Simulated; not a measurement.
# BeSe (F-43m): reference runs

How does BeSe come out in PBEsol? The cell is run as given.

Everything below comes from runs of the program. Logs are shortened: lines on timing, memory, paths and dates and some standing lists are left out, and cuts for length are marked.

### 1 The structure

It takes space group F-43m (No. 216, cubic). The conventional cell has a = 5.070 Å, b = 5.070 Å, c = 5.070 Å, α = 90.00°, β = 90.00°, γ = 90.00°. Around Se (site symmetry -43m) lie 4 Be at 2.20 Å. Be (site symmetry -43m) has 4 Se at 2.20 Å as nearest neighbours.

### 2 Single point, PBEsol

input.yaml reads:

```yaml
crystal:
  lattice:
    - [0.0, 2.535, 2.535]
    - [2.535, 0.0, 2.535]
    - [2.535, 2.535, 0.0]
  atoms:
    - { symbol: Se, position: [0.75, 0.75, 0.75] }
    - { symbol: Be, position: [0.0, 0.0, 0.0] }
hamiltonian:
  xc: pbesol
  pseudopotentials: { kind: paw }
kpoints:
  mp_grid: { grid: [9, 9, 9] }
scf:
  occupations: { method: fermi_dirac, width: 0.05 }
output:
  forces: true
  stress: true
  eigenvalues: true
```

Potentials or basis: built-in PAW.

On the command line:

```
$ dft run input.yaml --threads 2 --pin off --max-ram 5632MiB --backend cpu --events-out ev --progress --plain --runs-dir out
```

What it wrote:

```text
Warning: RAYON_NUM_THREADS=2 ignored (pool sized by the plan → 2); use --threads N
Engine: dft, aarch64-unknown-linux-gnu
Pseudopotentials: kind: paw
Pseudopotential: Se, paw, valence charge 16, recommended cutoff 420 eV (normal), Se.paw
Pseudopotential: Be, paw, valence charge 2, recommended cutoff 420 eV (normal), Be.paw
Functional definition: PBEsol
  exchange = pbesol_x
  correlation = pbesol_c
Crystal: 2 atoms, lattice volume = 32.581 Å³
Basis set: ecut = 420 eV, 609 PW (Γ), exchange–correlation on 48×48×48 points (8 copies of the dense FFT grid, shifted against one another)
Bands: 13, of which v1, the nominal top of the filled ones, is band 9 counted from 1 (8 counted from 0)
Symmetry: 24 space group operations
Space group: F-43m (ITA 216), of the structure as read, at distance tolerance 3.2e-5 Å
k-points: 35 of 729 (time reversal used)
Non-local potential: Se, projectors of the file, l = 0: 2, l = 1: 2, l = 2: 3, l = 3: 1
Non-local potential: Be, projectors of the file, l = 0: 2, l = 1: 2, l = 2: 1
PAW form: soft (Blöchl's): semilocal exchange-correlation on the pseudo side does not see the compensation charge
PAW frozen core: Se, regenerated for the run's functional, and the local potential with it (the file was generated under x = pbe(κ = 0.804, μ = 0.2195149727645171), c = pbe(β = 0.06672455060314922))
PAW frozen core: Be, regenerated for the run's functional, and the local potential with it (the file was generated under x = pbe(κ = 0.804, μ = 0.2195149727645171), c = pbe(β = 0.06672455060314922))
PAW one-centre angular grid: Se, 590 points (default); XC on 64 Gauss nodes
PAW one-centre angular grid: Be, 110 points (default); XC on 64 Gauss nodes
Initial density: superposition of atomic densities (neutral atoms: chi_scale 0, normalization atom), corrected by the library's trained network
Initial wavefunctions: pseudopotential atomic-orbital guess
Functional: x = pbesol(κ = 0.804, μ = 0.12345679012345678), c = pbesol(β = 0.046)
SCF iter   1: F=—  HF=-5516.152750 eV  |F-HF|=—  |Δ(HF+E_count)|=         —  Δρ=2.18e-3  dr2=2.16e-3  ethr=1.77e-3  ⟨swp⟩=5.7  Hψ=2754  notcnv=0
preconditioner: auto → none  [insulator: Δε(μ)=2.463 eV  Ē_g=12.360 eV  σ=0.050 eV  W_gap=1.00  n_scr=8 (ndim 8)  ℏωp=18.4 eV  f_vac=0.008  D(μ)=0.00/eV (n_scr^D=0)  ε∞_Penn≈3.2]
SCF iter   2: F=—  HF=-5516.151903 eV  |F-HF|=—  |Δ(HF+E_count)|=   8.47e-4  Δρ=8.71e-4  dr2=3.08e-4  ethr=1.20e-5  ⟨swp⟩=2.2  Hψ=1032  notcnv=0
SCF iter   3: F=—  HF=-5516.151898 eV  |F-HF|=—  |Δ(HF+E_count)|=   5.02e-6  Δρ=3.29e-4  dr2=3.04e-5  ethr=1.71e-6  ⟨swp⟩=3.0  Hψ=759  notcnv=0
SCF iter   4: F=—  HF=-5516.151895 eV  |F-HF|=—  |Δ(HF+E_count)|=   3.51e-6  Δρ=1.12e-4  dr2=2.13e-6  ethr=1.69e-7  ⟨swp⟩=2.1  Hψ=758  notcnv=0
iter 5 did not close the SCF: its close was put off for the readings that it lacked (scf_convergence_deferred on its scf_iter line)
SCF iter   5: F=-5516.151896 eV  HF=-5516.151896 eV  |F-HF|=1.20e-8  |Δ(HF+E_count)|=   1.40e-6  Δρ=1.76e-5  dr2=9.45e-8  ethr=1.19e-8  ⟨swp⟩=1.9  Hψ=498  notcnv=0
SCF iter   6: F=-5516.151896 eV  HF=-5516.151896 eV  |F-HF|=1.18e-10  |Δ(HF+E_count)|=   1.80e-8  Δρ=1.18e-6  dr2=2.76e-10  ethr=5.25e-10  ⟨swp⟩=2.8  Hψ=1577  notcnv=0
SCF 1 converged in 6 iterations: F = -5516.151896 eV  dr2 = 2.76e-10
SCF converged after 6 iterations
Free energy (F): -5516.151896 eV
Harris-Foulkes:  -5516.151896 eV  (|F-HF|=1.18e-10)
Internal energy: -5516.151896 eV  (E = F + TS)
E sigma→0 (E₀):  -5516.151896 eV
Fermi energy:    8.697412 eV
--- Per-component energies (eV) ---
  E_band       = -377.099248
  E_kinetic    = 140.483907
  E_local      = -2483.369783  (includes V_loc(G=0)·N_el)
  E_nonlocal   = -588.910741
  E_hartree    = 1228.428622
  E_xc         = -123.622962
  E_vxc        = -119.848165  (∫ρ·V_xc dr)
  E_paw        = -1924.463642  (= ΣΔE_a)
  E_vpaw       = 217.688496  (= ΣTr[D̂ρ^β])
  E_aug_tail   = -0.000585  (compensation charges beyond the density's cutoff)
  E_ewald      = -1765.714693
  E_core_change = 1.017982  (= ΣΔE_core)
  E_smearing   = -0.000000  (= −TS)
  E_closure    = 0.000000  (closes the sum)
  Σ components = -5516.151896   (vs F -5516.151896, Δ=0.00e0)
--- Forces (eV/Å), atoms counted from 1 ---
  atom   1  Se     0.00000000     0.00000000     0.00000000
  atom   2  Be    -0.00000000     0.00000000     0.00000000
  max |Σ_I F_I| component: 3.23e-16 eV/Å
--- Stress (GPa, compression-positive) ---
        2.944375       0.000000      -0.000000
       -0.000000       2.944375       0.000000
       -0.000000       0.000000       2.944375
  P = ⅓ Tr σ = 2.9444 GPa (29.444 kbar)
--- Band table (eV; the first three rows and the last of 35) ---
  k-point 0: bands = ["-39.3298", "-39.3298", "-39.3298", "-39.3224", "-39.3224", "-6.6472", "7.4731", "7.4731", "7.4731", "12.0153", "12.4544", "12.4544", "12.4544"]
  k-point 1: bands = ["-39.3297", "-39.3297", "-39.3297", "-39.3224", "-39.3224", "-6.5169", "6.3241", "7.2885", "7.2885", "12.1068", "12.7568", "12.7568", "13.5350"]
  k-point 2: bands = ["-39.3295", "-39.3294", "-39.3294", "-39.3223", "-39.3223", "-6.1520", "4.3601", "6.9013", "6.9013", "12.0392", "13.2956", "13.2956", "15.5560"]
  k-point 34: bands = ["-39.3291", "-39.3287", "-39.3278", "-39.3226", "-39.3219", "-4.6890", "2.7331", "3.4593", "4.2478", "13.2296", "14.1932", "14.9239", "16.6589"]
```

Run time: 0.74 s. Hardware: 2 threads of Arm Neoverse V2, shared host; peak memory 0.29 GiB.

Results:

```
Free energy            : -5516.1519 eV
Pressure               : 2.9 GPa
Band gap on the k mesh : 2.47 eV, indirect (least direct gap 4.54 eV)
```

Caveat: odd divisions of the mesh miss points on the zone boundary, where band edges often lie, so the gap on the mesh can be too wide; the PAW data sets come from PBE, with cores solved anew for the run's functional, which leaves a small shift of forces and pressure.
